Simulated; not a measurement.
**Ca2YNbO6: field gradients at two levels of theory**

Cell: a computed structure from the Materials Project (it need not be an observed phase), taken as it stands.

```
CELL_PARAMETERS angstrom
5.65497 0.00000 0.00000
0.00000 5.87017 0.00000
-5.59856 0.00000 8.15737
ATOMIC_POSITIONS crystal
Ca 0.26516 0.94567 0.75071
Ca 0.73484 0.05433 0.24929
Ca 0.73484 0.44567 0.74929
Ca 0.26516 0.55433 0.25071
Y 0.00000 0.50000 0.50000
Y 0.00000 0.00000 0.00000
Nb 0.50000 0.50000 0.00000
Nb 0.50000 0.00000 0.50000
O 0.15133 0.54607 0.76578
O 0.84867 0.45393 0.23422
O 0.84867 0.04607 0.73422
O 0.15133 0.95393 0.26578
O 0.26952 0.18385 0.55935
O 0.73048 0.81615 0.44065
O 0.73048 0.68385 0.94065
O 0.26952 0.31615 0.05935
O 0.38576 0.71044 0.56291
O 0.61425 0.28956 0.43709
O 0.61425 0.21044 0.93709
O 0.38576 0.78956 0.06291
```

Sites (sets of like atoms) are named by element and the number of their first atom in this list.

First run. Method: Kohn–Sham DFT, PBE, plane waves and PAW, scalar-relativistic, 420 eV cutoff, Γ-centred 5×4×3 k-points, Fermi–Dirac smearing 0.02 eV.

| site | atom | V_zz (10²¹ V/m²) | η |
| --- | --- | --- | --- |
| Ca | 1 | -2.57 | 0.50 |
| Y | 5 | 2.39 | 0.09 |
| Nb | 7 | 2.72 | 0.95 |
| O9 | 9 | -0.88 | 0.53 |
| O13 | 13 | 1.18 | 0.32 |
| O17 | 17 | -1.33 | 0.61 |

Second run. The same atoms and settings, except that the functional is r2SCAN and the cutoff is 500 eV.

(1) What does the second run give?

Results:

(1) 

```csv
site,atom,V_zz,η,change of V_zz
Ca,1,-2.64,0.50,-0.07
Y,5,2.36,0.03,-0.03
Nb,7,2.70,0.92,-0.02
O9,9,-0.89,0.84,-0.01
O13,13,1.16,0.64,-0.02
O17,17,-1.41,0.49,-0.08
```

The largest change of V_zz is on O17, from -1.33 to -1.41. The whole tensor moves most on O13, by 0.19 along its most changed direction. In per cent, |V_zz| changes by +3 on Ca, -1 on Y, -1 on Nb, -2 to +6 on O (all sites that start above 0.5). Where |V_zz| stays above 0.1, η moves most on O13, from 0.32 to 0.64.

Without spin–orbit coupling (the program notes it for Nb and Y) the gradients can shift by some per cent, and by up to a factor of two, as the program warns.
For the first run: The largest force is 0.4 eV/Å, so the atoms aren't at the calculated equilibrium and relaxing them would move these values.
For the second run: At this cell the r2SCAN pressure is -6 GPa, so with r2SCAN the cell would shrink if it were relaxed. The entry's cell may itself be off. The largest force is 0.5 eV/Å, so the atoms aren't at the calculated equilibrium and relaxing them would move these values.

Timing: of two timed runs behind this (inputs of 20 atoms), the shorter needed 41 s of wall time and the longer 81 s, on one thread of Intel Xeon Platinum 8488C (Sapphire Rapids). Launch command: `dft run input.yaml --threads 1 --pin off --max-ram 2560MiB --backend cpu --events-out ev --progress --plain --runs-dir out`. The hosts were shared with other jobs. The program was a development build.
